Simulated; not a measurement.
**TaRu: a sublattice moved along a line**

All numbers below come from DFT PBEsol, scalar-relativistic, plane waves, PAW. Cutoff 420 eV, Γ-centred 18×18×12 k-points, Gaussian smearing of 0.15 eV. Spin–orbit coupling is left out, which can shift energies with elements as heavy as these. No spin polarisation. Energies are free energies at this smearing, counted from the undisturbed cell; pressure is positive in compression.

Reference structure (as given, not relaxed at this level; it stands at -8.7 GPa, and it needn't be the usual structure):

```
Ta Ru
1.0
     1.65412   -2.34161    0.00000
     1.65412    2.34161    0.00000
     0.00000    0.00000    4.16242
Ta Ru
1 1
Direct
  0.50000 0.50000 0.50000
  0.00000 0.00000 0.00000
```

Every Ta atom is moved by x along the Cartesian unit vector (0.707, 0.707, 0.000); the cell and all other atoms stay fixed. The cell is metallic on the mesh throughout. At -9 GPa the given cell is far from its own equilibrium, so these figures belong to a strongly strained crystal.

```
  x (Å)  ΔE (meV/cell) force along x on the moved atoms (eV/Å) pressure (GPa)
-0.3000          172.5                                     1.08            -5.5
-0.1500           44.7                                     0.59            -7.9
 0.0000            0.0                                     0.00            -8.7
 0.2250           99.5                                    -0.86            -6.9
```

Cost: 4 of the runs behind this (PBEsol single point; inputs of 2 atoms) took 24 to 46 s of wall time each, on one thread of Intel Xeon at 2.5 GHz (Skylake/Cascade Lake), where recorded. Launch command of the longest: `dft run input.yaml --threads 1 --pin off --max-ram 2560MiB --backend cpu --events-out ev --progress --plain --runs-dir out`. Some hosts were shared, so the times are rough. The program was a development build.
